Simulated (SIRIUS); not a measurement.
# AlP (F-43m) in SIRIUS: reference runs, part 2 of 2

SIRIUS 7.12.0.

## (4) Single point, PBEsol, 19.44 Å³/atom (volume scaled by 0.96)

sirius.json reads:

```json
{
  "control": {
    "processing_unit": "cpu",
    "verbosity": 2,
    "num_bands_to_print": 10,
    "print_forces": true,
    "print_stress": true
  },
  "parameters": {
    "electronic_structure_method": "pseudopotential",
    "xc_functionals": ["XC_GGA_X_PBE_SOL", "XC_GGA_C_PBE_SOL"],
    "gk_cutoff": 6.7,
    "pw_cutoff": 13.4,
    "ngridk": [8, 8, 8],
    "shiftk": [0, 0, 0],
    "smearing": "fermi_dirac",
    "smearing_width": 0.0018374661,
    "num_bands": 10,
    "num_mag_dims": 0,
    "num_dft_iter": 100,
    "energy_tol": 1e-08,
    "density_tol": 1e-06
  },
  "iterative_solver": {
    "type": "davidson",
    "min_tolerance": 1e-10
  },
  "mixer": {
    "type": "anderson",
    "beta": 0.7,
    "max_history": 8
  },
  "settings": {
    "tol_ne": 1e-10,
    "pseudo_grid_cutoff": 6.5
  },
  "unit_cell": {
    "lattice_vectors": [
      [0.0, 5.080839363456, 5.080839363456],
      [5.080839363456, 0.0, 5.080839363456],
      [5.080839363456, 5.080839363456, 0.0]
    ],
    "atom_coordinate_units": "lattice",
    "atom_types": ["P", "Al"],
    "atom_files": {
      "Al": "Al.json",
      "P": "P.json"
    },
    "atoms": {
      "P": [
        [0.75, 0.75, 0.75]
      ],
      "Al": [
        [0.0, 0.0, 0.0]
      ]
    }
  }
}
```

Potentials or basis: PseudoDojo 0.4.1 PBEsol standard (scalar relativistic).

On the command line:

```console
> upf_to_json Al.upf
> upf_to_json P.upf
> OMP_NUM_THREADS=1 sirius.scf --input=sirius.json --output=out.json --task=0
```

What it wrote:

```text
[info] SIRIUS version : 7.12.0
[info] number of MPI ranks           : 1
[info] MPI grid                      : 1 1
[info] maximum number of OMP threads : 1
[fft] FFT context for density and potential
[fft] =====================================
[fft]   comm size                             : 1
[fft]   plane wave cutoff                     : 13.4
[fft]   grid size                             : 36 36 36   total : 46656
[fft]   grid limits                           : -17 18   -17 18   -17 18
[fft]   number of G-vectors within the cutoff : 5389
[fft]   local number of G-vectors             : 5389
[fft]   number of G-shells                    : 324
[fft] FFT context for coarse grid
[fft] =====================================
[fft]   comm size                             : 1
[fft]   plane wave cutoff                     : 13.4
[fft]   grid size                             : 36 36 36   total : 46656
[fft]   grid limits                           : -17 18   -17 18   -17 18
[fft]   number of G-vectors within the cutoff : 5389
[fft]   local number of G-vectors             : 5389
[fft]   number of G-shells                    : 324
[unit cell] lattice vectors
[unit cell]   a1 :       0.0000000000      5.0808393635      5.0808393635
[unit cell]   a2 :       5.0808393635      0.0000000000      5.0808393635
[unit cell]   a3 :       5.0808393635      5.0808393635      0.0000000000
[unit cell] reciprocal lattice vectors
[unit cell]   b1 :      -0.6183215860      0.6183215860      0.6183215860
[unit cell]   b2 :       0.6183215860     -0.6183215860      0.6183215860
[unit cell]   b3 :       0.6183215860      0.6183215860     -0.6183215860
[unit cell] unit cell volume :       262.32301117 [a.u.^3]
[unit cell] 1/sqrt(omega)    :         0.06174216
[unit cell] MT volume        :         0.00000000 ( 0.00%)
[unit cell] IT volume        :       262.32301117 (100.00%)
[unit cell] number of atom types : 2
[unit cell] type id : 0 symbol :  P mt_radius :  12.970000 num_atoms : 1
[unit cell] type id : 1 symbol : Al mt_radius :  18.750000 num_atoms : 1
[unit cell] total number of atoms : 2
[unit cell] number of symmetry classes : 2
[unit cell] number of PAW atoms : 0
[unit cell] atom id  type id  class id             position                      vector_field
[unit cell] ------------------------------------------------------------------------------------------
[unit cell]      0        0        0      0.75000   0.75000   0.75000      0.00000   0.00000   0.00000
[... 375 lines left out ...]
[find] --------------------------------------------------------------------------------
[find] total charge          : 8.000000
[find] Energy
[find] --------------------------------------------------------------------------------
[find] valence_eval_sum               :       0.24807750
[find] <rho|V^{XC}>                   :      -3.35320550
[find] <rho|E^{XC}>                   :      -3.15187500
[find] <mag|B^{XC}>                   :       0.00000000
[find] <rho|V^{H}>                    :       1.75531568
[find] one-electron contribution      :       1.84596733 (Ha),       3.69193465 (Ry)
[find] hartree contribution           :       0.87765784
[find] xc contribution                :      -3.15187500
[find] ewald contribution             :      -8.85401883
[find] PAW contribution               :       0.00000000
[find] smearing (-TS)                 :      -0.00000000
[find] SCF correction                 :      -0.00000040
[find] Total energy                   :      -9.28226906 (Ha),     -18.56453812 (Ry)
[find] Free energy (E-TS)             :      -9.28226906 (Ha),     -18.56453813 (Ry)
[find] band gap (eV)                  :       1.34225854
[find] Efermi                         :       0.22438327
[ground_state] === stress tensor components [kbar] ===
[ground_state] === stress_kin ===
[ground_state] -2570.708138    0.000000    0.000000
[ground_state]     0.000000-2570.708138    0.000000
[ground_state]     0.000000    0.000000-2570.708138
[ground_state] === stress_har ===
[ground_state]  -328.114330    0.000000    0.000000
[ground_state]     0.000000 -328.114330    0.000000
[ground_state]     0.000000    0.000000 -328.114330
[ground_state] === stress_ewald ===
[ground_state]  3310.094582    0.000000    0.000000
[ground_state]     0.000000 3310.094582    0.000000
[ground_state]     0.000000    0.000000 3310.094582
[ground_state] === stress_vloc ===
[ground_state]   860.927214    0.000000    0.000000
[ground_state]     0.000000  860.927214    0.000000
[ground_state]     0.000000    0.000000  860.927214
[ground_state] === stress_xc ===
[ground_state]   227.804512    0.000000    0.000000
[ground_state]     0.000000  227.804512   -0.000000
[ground_state]     0.000000   -0.000000  227.804512
[ground_state] === stress_core ===
[ground_state]   772.982613    0.000000    0.000000
[ground_state]     0.000000  772.982613    0.000000
[ground_state]     0.000000    0.000000  772.982613
[ground_state] === stress_nonloc ===
[ground_state] -2321.760897   -0.000000    0.000000
[ground_state]    -0.000000-2321.760897    0.000000
[ground_state]     0.000000    0.000000-2321.760897
[ground_state] === stress_us_nl ===
[ground_state] -2321.760897   -0.000000    0.000000
[ground_state]    -0.000000-2321.760897    0.000000
[ground_state]     0.000000    0.000000-2321.760897
[ground_state] === stress_total ===
[ground_state]   -48.774444   -0.000000    0.000000
[ground_state]    -0.000000  -48.774444    0.000000
[ground_state]     0.000000    0.000000  -48.774444
[ground_state] ==== total Forces in Ha/bohr =====
[ground_state] atom:    0, force:      -0.0000000      0.0000000      0.0000000
[ground_state] atom:    1, force:       0.0000000      0.0000000      0.0000000
[ground_state] ==== ultrasoft contribution from Qij =====
[ground_state] atom:    0, force:       0.0000000      0.0000000      0.0000000
[ground_state] atom:    1, force:       0.0000000      0.0000000      0.0000000
[ground_state] ==== non-local contribution from Beta-projector =====
[ground_state] atom:    0, force:      -0.0000000      0.0000000      0.0000000
[ground_state] atom:    1, force:       0.0000000      0.0000000      0.0000000
[ground_state] ==== contribution from local potential =====
[... 6 lines left out ...]
[ground_state] atom:    0, force:       0.0000000      0.0000000      0.0000000
[ground_state] atom:    1, force:       0.0000000      0.0000000      0.0000000
[~DFT_ground_state] local op. applied: 11148
[~DFT_ground_state] evp. work count: 4761.67
[~DFT_ground_state] number of iterative solver steps: 1139
```

Results:

- Free energy: -252.5834 eV
- Pressure: 4.9 GPa
- Band gap on the k mesh: 1.34 eV

## (5) Single point, PBEsol, 19.84 Å³/atom (volume scaled by 0.98)

Changes to sirius.json since step 4:

```diff
@@ -38,5 +38,5 @@
     "lattice_vectors": [
-      [0.0, 5.080839363456, 5.080839363456],
-      [5.080839363456, 0.0, 5.080839363456],
-      [5.080839363456, 5.080839363456, 0.0]
+      [0.0, 5.115880742257, 5.115880742257],
+      [5.115880742257, 0.0, 5.115880742257],
+      [5.115880742257, 5.115880742257, 0.0]
     ],
```

On the command line:

```console
> upf_to_json Al.upf
> upf_to_json P.upf
> OMP_NUM_THREADS=1 sirius.scf --input=sirius.json --output=out.json --task=0
```

The run converged. Its results:

| Property | Result |
| --- | --- |
| Free energy | -252.6027 eV |
| Pressure | 2.8 GPa |
| Band gap on the k mesh | 1.39 eV |

## (6) Single point, PBEsol, 20.65 Å³/atom (volume scaled by 1.02)

Changes to sirius.json since step 5:

```diff
@@ -38,5 +38,5 @@
     "lattice_vectors": [
-      [0.0, 5.115880742257, 5.115880742257],
-      [5.115880742257, 0.0, 5.115880742257],
-      [5.115880742257, 5.115880742257, 0.0]
+      [0.0, 5.184558477525, 5.184558477525],
+      [5.184558477525, 0.0, 5.184558477525],
+      [5.184558477525, 5.184558477525, 0.0]
     ],
```

Potentials or basis: PseudoDojo 0.4.1 PBEsol standard (scalar relativistic).

On the command line:

```console
> upf_to_json Al.upf
> upf_to_json P.upf
> OMP_NUM_THREADS=1 sirius.scf --input=sirius.json --output=out.json --task=0
```

It converged, with:

- Free energy: -252.6119 eV
- Pressure: -0.8 GPa
- Band gap on the k mesh: 1.46 eV

## (7) Single point, PBEsol, 21.06 Å³/atom (volume scaled by 1.04)

Changes to sirius.json since step 6:

```diff
@@ -38,5 +38,5 @@
     "lattice_vectors": [
-      [0.0, 5.184558477525, 5.184558477525],
-      [5.184558477525, 0.0, 5.184558477525],
-      [5.184558477525, 5.184558477525, 0.0]
+      [0.0, 5.218225385005, 5.218225385005],
+      [5.218225385005, 0.0, 5.218225385005],
+      [5.218225385005, 5.218225385005, 0.0]
     ],
```

On the command line:

```console
> upf_to_json Al.upf
> upf_to_json P.upf
> OMP_NUM_THREADS=1 sirius.scf --input=sirius.json --output=out.json --task=0
```

The run converged. Its results:

- Free energy: -252.6036 eV
- Pressure: -2.4 GPa
- Band gap on the k mesh: 1.50 eV

## (8) Single point, PBEsol, 21.46 Å³/atom (volume scaled by 1.06)

Changes to sirius.json since step 7:

```diff
@@ -38,5 +38,5 @@
     "lattice_vectors": [
-      [0.0, 5.218225385005, 5.218225385005],
-      [5.218225385005, 0.0, 5.218225385005],
-      [5.218225385005, 5.218225385005, 0.0]
+      [0.0, 5.251463385504, 5.251463385504],
+      [5.251463385504, 0.0, 5.251463385504],
+      [5.251463385504, 5.251463385504, 0.0]
     ],
```

On the command line:

```console
> upf_to_json Al.upf
> upf_to_json P.upf
> OMP_NUM_THREADS=1 sirius.scf --input=sirius.json --output=out.json --task=0
```

The run converged. Its results:

| Property | Result |
| --- | --- |
| Free energy | -252.5879 eV |
| Pressure | -3.8 GPa |
| Band gap on the k mesh | 1.53 eV |

## (9) Equation of state, PBEsol

Potentials or basis: PseudoDojo 0.4.1 PBEsol standard (scalar relativistic).

This step only gathers the single runs of the series.

What came out:

```yaml
Equilibrium_volume: 20.45 Å³/atom
Bulk_modulus: 87 GPa
Pressure_derivative_of_the_bulk_modulus: 4.1
```

Energy against volume, from the lowest point:
```tsv
volume (Å³/atom)	energy (meV/atom)
19.031	29.45
19.436	14.22
19.841	4.59
20.246	0.01
20.651	0.00
21.056	4.12
21.461	11.97
```

Zero-point motion and thermal expansion aren't in these numbers.

## (10) How close it comes

Step 2. Measured gap of AlP: 2.505 eV (indirect; 4.2 K; a printed reference work, data compilation). This calculation gives 1.43 eV (-1.08 eV). 2 values of this kind are on record (2.45 to 2.505 eV); this one was drawn at random. The value is that of PBEsol on a finite k mesh, which can miss the band edges, without temperature or zero-point motion. Semilocal functionals fall short of measured gaps as a rule.
